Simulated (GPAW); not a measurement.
# Ti (P6_3/mmc) in GPAW: equation of state with r2SCAN

Aim: the equation of state of Ti with r2SCAN.

All numbers are computed with GPAW 26.7.0; they aren't measurements. Logs are shortened: lines on timing, memory, paths and dates and some standing lists are left out, and cuts for length are marked. The log counts tension as positive stress, the text compression.

## Step 1: Starting point

It takes space group P6_3/mmc (No. 194, hexagonal). The conventional cell has a = 2.950 Å, b = 2.950 Å, c = 4.680 Å, α = 90.00°, β = 90.00°, γ = 120.00°. Ti (site symmetry -6m2) is surrounded by 12 Ti at 2.89 to 2.95 Å.

## Step 2: Equation of state, r2SCAN

The input, run.py:

```python
from ase import Atoms
from ase.eos import EquationOfState
from ase.io import Trajectory
from ase.units import GPa
from gpaw import GPAW, PW

atoms = Atoms(['Ti', 'Ti'],
              cell=[[2.95, 0.0, 0.0],
                    [-1.475, 2.5547749412, 0.0],
                    [0.0, 0.0, 4.68]],
              scaled_positions=[[0.6666666667, 0.3333333333, 0.75],
                                [0.3333333333, 0.6666666667, 0.25]],
              pbc=True)

traj = Trajectory('eos.traj', 'w')
volumes, energies = [], []
for x in [0.94, 0.96, 0.98, 1.0, 1.02, 1.04, 1.06]:
    a = atoms.copy()
    a.set_cell(atoms.cell * x**(1 / 3), scale_atoms=True)
    calc = GPAW(mode=PW(600),
                xc='MGGA_X_R2SCAN+MGGA_C_R2SCAN',
                kpts={'size': (8, 8, 5), 'gamma': True},
                occupations={'name': 'fermi-dirac', 'width': 0.05},
                nbands=24,
                convergence={'density': 1e-05, 'energy': 1e-05},
                maxiter=150,
                txt=f'eos-{x:.2f}.txt')
    a.calc = calc
    energies.append(a.get_potential_energy(force_consistent=True))
    volumes.append(a.get_volume())
    p = -a.get_stress()[:3].mean() / GPa
    calc.write(f'eos-{x:.2f}.gpw')
    traj.write(a)
    print(f'{x:.2f} {volumes[-1]:10.4f} A^3 {energies[-1]:14.6f} eV {p:9.3f} GPa', flush=True)

v0, e0, B = EquationOfState(volumes, energies, eos='birchmurnaghan').fit()
print(f'V0 = {v0:.4f} A^3, E0 = {e0:.6f} eV, B0 = {B / GPa:.2f} GPa')
```

Potentials or basis: GPAW PAW data sets (gpaw-data 1.2.1), pw.

On the command line:

```sh
> OMP_NUM_THREADS=1 python run.py
```

The log of the run:

```text
__  _  _
 | _ |_)|_||  |
 |__||  | ||/\| - 26.7.0

Input parameters:
  mode=PW(ecut=600.0),
  convergence={'density': 1e-05, 'energy': 1e-05},
  kpts=MonkhorstPack(size=(8, 8, 5), gamma=True),
  maxiter=150,
  nbands=24,
  occupations=Occupations(name='fermi-dirac', width=0.05),
  xc=XC(name='MGGA_X_R2SCAN+MGGA_C_R2SCAN')

Diagonalizing LCAO Hamiltonian
Converting LCAO to pw mode

          Ti

        Ti

Atoms  # Å, Bohr magnetons
|   | symbol |         x |        y |        z |    initial magnetic moments |
|---|--------|-----------|----------|----------|-----------------------------|
| 0 |     Ti |  1.444890 | 0.834207 | 3.438347 | ( 0.0000,  0.0000,  0.0000) |
| 1 |     Ti | -0.000000 | 1.668415 | 1.146116 | ( 0.0000,  0.0000,  0.0000) |

Unit cell  # Å
| periodic |         x |        y |        z |  lengths |     angles |
|----------|-----------|----------|----------|----------|------------|
|      yes |  2.889779 | 0.000000 | 0.000000 | 2.889779 |  90.000000 |
|      yes | -1.444890 | 2.502622 | 0.000000 | 2.889779 |  90.000000 |
|      yes |  0.000000 | 0.000000 | 4.584463 | 4.584463 | 120.000000 |

Number of symmetries: 12
Symmetry operations  # r_c * U_cc + t_c -> r_c
|    | kind |            matrix            |
|----|------|------------------------------|
|  0 |  σ   |  1, 1, 0,  0,-1, 0,  0, 0, 1 |
|  1 |  S6  |  1, 1, 0, -1, 0, 0,  0, 0,-1 |
|  2 |  E   |  1, 0, 0,  0, 1, 0,  0, 0, 1 |
|  3 |  C2  |  1, 0, 0, -1,-1, 0,  0, 0,-1 |
|  4 |  C2  |  0, 1, 0,  1, 0, 0,  0, 0,-1 |
|  5 |  C3  |  0, 1, 0, -1,-1, 0,  0, 0, 1 |
|  6 |  S6  |  0,-1, 0,  1, 1, 0,  0, 0,-1 |
|  7 |  σ   |  0,-1, 0, -1, 0, 0,  0, 0, 1 |
|  8 |  σ   | -1, 0, 0,  1, 1, 0,  0, 0, 1 |
|  9 |  i   | -1, 0, 0,  0,-1, 0,  0, 0,-1 |
| 10 |  C3  | -1,-1, 0,  1, 0, 0,  0, 0, 1 |
| 11 |  C2  | -1,-1, 0,  0, 1, 0,  0, 0,-1 |

BZ-sampling:
  Number of BZ points: 320
  Number of IBZ points: 40

  Monkhorst-Pack size: [8, 8, 5]
  Monkhorst-Pack shift: [0.0625, 0.0625, 0.0]

K-points  # in reciprocal-cell coordinates
|     |                                coordinates |     weight |
|-----|--------------------------------------------|------------|
|   0 | (  0.00000000,   0.00000000,   0.00000000) | 0.00312500 |
|   1 | (  0.00000000,   0.00000000,   0.20000000) | 0.00625000 |
|   2 | (  0.00000000,   0.00000000,   0.40000000) | 0.00625000 |
|   3 | (  0.12500000,   0.00000000,  -0.40000000) | 0.01875000 |
|   4 | (  0.12500000,   0.00000000,  -0.20000000) | 0.01875000 |
|   5 | (  0.12500000,   0.00000000,   0.00000000) | 0.01875000 |
|   6 | (  0.12500000,   0.00000000,   0.20000000) | 0.01875000 |
|   7 | (  0.12500000,   0.00000000,   0.40000000) | 0.01875000 |
|   8 | (  0.25000000,  -0.12500000,   0.00000000) | 0.01875000 |
|   9 | (  0.25000000,  -0.12500000,   0.20000000) | 0.03750000 |
| ... |                                            |            |
|  39 | (  0.50000000,   0.50000000,   0.40000000) | 0.01875000 |

Plane wave coefficients: 1120
Cutoff: 600.0 eV

Spin-components: 1 (collinear spins)
Bands:           24
Projectors:      12
Spin-degeneracy: 2
Datatype:        complex128

Parallelization:
  kpt:    1
  domain: 1
  band:   1

Density:
  Valence electrons: 24.0
  Components: 1
  Grid points: [18 18 27]
  Charge: 0.0  # |e|

Potential:
  Grid points: [18 18 27]

species:
  Ti:
    name:    Titanium
    Z:       22.0
    valence: 12
    core:    10
    charge:  0.0  # [|e|]
    compensation charges:
      type: gauss
      rc: 0.38  # [Å]
      lmax: 2
    cutoffs:
      filter: 2.23  # [Å]
      core: 1.02  # [Å]
    projectors
    | kind |    occ | energy [eV] | rcut [Å] |
    |------|--------|-------------|----------|
    |   3s |  2.000 |     -62.623 |    1.270 |
    |   4s |  2.000 |      -4.466 |    1.270 |
    |   3p |  6.000 |     -38.862 |    1.058 |
    |   4p |  0.000 |      -1.466 |    1.058 |
    |   3d |  2.000 |      -4.258 |    1.058 |
    |    d |        |      22.953 |    1.058 |

    Using partial waves for Ti as LCAO basis

Reference energy: -46448.028563  # eV

eigensolver:
  PPCG
  Converge bands: occupied
  niter=2

density mixing:
  MSR1-Mixer
  Pratt-step length: 0.05
  Maximum mixing coefficient: 0.75
  Old densities: 10
  SVD Regularization: 0.005
  Good broyden scale: 1.0
  Trust region scale: 1.0
  Backstep threshold: 4.0
  History deletion threshold: 6.0
  Fourier metric: weight=20.0, sigma=0.015

occupation numbers:
  Fermi-Dirac:
    width: 0.0500  # eV

poisson solver:
  ecut: 4800.0  # eV

xc functional:
  name: MGGA_X_R2SCAN+MGGA_C_R2SCAN with 2 nearest neighbor stencil

convergence criteria:
- Maximum integral of absolute [dens]ity change: 1e-05 electrons / valence electron
- Maximum [total energy] change in last 3 cyles: 1e-05 eV / valence electron
- Maximum integral of absolute [eigenst]ate change: 4e-08 eV^2 / valence electron
maximum number of iterations: 150

SCF iterations
|iter     | |      energy | eigst |  dens |
|---------|-|-------------|-------|-------|
|iter:   1| |  -30.803888 | +0.11 |       |
|iter:   2| |  -23.121441 | -1.76 | -1.20 |
|iter:   3| |  -22.723243 | -1.23 | -1.23 |
|iter:   4| |  -22.735345 | -2.82 | -1.99 |
|iter:   5| |  -22.738726 | -3.73 | -2.32 |
|iter:   6| |  -22.738805 | -5.22 | -3.25 |
|iter:   7| |  -22.738833c| -5.75 | -3.61 |
|iter:   8| |  -22.738833c| -7.16 | -4.26 |
|iter:   9| |  -22.738832c| -7.74c| -4.61 |
|iter:  10| |  -22.738832c| -8.17c| -5.18c|

Converged in 10 steps
Energy contributions relative to reference atoms: (reference = -46448.028563)

Energy contributions:
  Kinetic:          13.228539
  Coulomb:         -12.128045
  Zero:             -0.283314
  External:          0.000000
  Xc:              -23.550654
  Entropy:          -0.010715
  Spinorbit:         0.000000
  ----------------------------
  Free energy:     -22.744190
  Extrapolated:    -22.738832

dipole moment: (0.000000, 0.000000, 0.000000)  # |e|*Ang

Fermi level: 9.094
Eigenvalues  # (at kpt = [0.000, 0.000, 0.000])
| band index |      eig [eV] | occ [0-2] |
|------------|---------------|-----------|
|          0 |       -50.077 |     2.000 |
|        ... |               |           |
|          2 |       -25.700 |     2.000 |
|          3 |       -24.926 |     2.000 |
|          4 |       -24.926 |     2.000 |
|          5 |       -24.850 |     2.000 |
|          6 |       -24.809 |     2.000 |
|          7 |       -24.809 |     2.000 |
[... 8 lines left out ...]
|         16 |        11.016 |     0.000 |
|         17 |        11.016 |     0.000 |
|        ... |               |           |
|         23 |        27.494 |     0.000 |

No gap
No difference between direct/indirect transitions

Stress tensor  # eV/Ang^3
|         x |         y |         z |
|-----------|-----------|-----------|
| -0.034069 |  0.000000 |  0.000000 |
|  0.000000 | -0.034069 |  0.000000 |
|  0.000000 |  0.000000 | -0.029780 |

# Writing to eos-0.94.gpw (mode='')
```

stdout:

```text
0.94    33.1549 A^3     -22.744190 eV     5.229 GPa
0.96    33.8604 A^3     -22.764592 eV     2.430 GPa
0.98    34.5658 A^3     -22.772971 eV    -0.128 GPa
1.00    35.2712 A^3     -22.770676 eV    -2.465 GPa
1.02    35.9766 A^3     -22.758380 eV    -4.596 GPa
1.04    36.6821 A^3     -22.737067 eV    -6.539 GPa
1.06    37.3875 A^3     -22.707558 eV    -8.309 GPa
V0 = 34.7553 A^3, E0 = -22.773409 eV, B0 = 118.30 GPa
```

Run time: 6.5 min. Hardware: 1 thread of Arm Neoverse V2, shared host; peak memory 0.61 GiB.

Results:

```
Equilibrium volume                        : 17.38 Å³/atom (rough: see the caveat)
Bulk modulus at fixed shape and positions : 118 GPa (rough)
```

Energy against volume, from the lowest point:
| volume (Å³/atom) | energy (meV/atom) |
| --- | --- |
| 16.577 | 14.39 |
| 16.930 | 4.19 |
| 17.283 | 0.00 |
| 17.636 | 1.15 |
| 17.988 | 7.30 |
| 18.341 | 17.95 |
| 18.694 | 32.71 |

Caveat: the cell was scaled at fixed shape and fractional positions, which overstates the stiffness of a crystal with free parameters, most of all of layers and chains; the PAW data sets were made with another functional, which shifts forces and pressure a little.
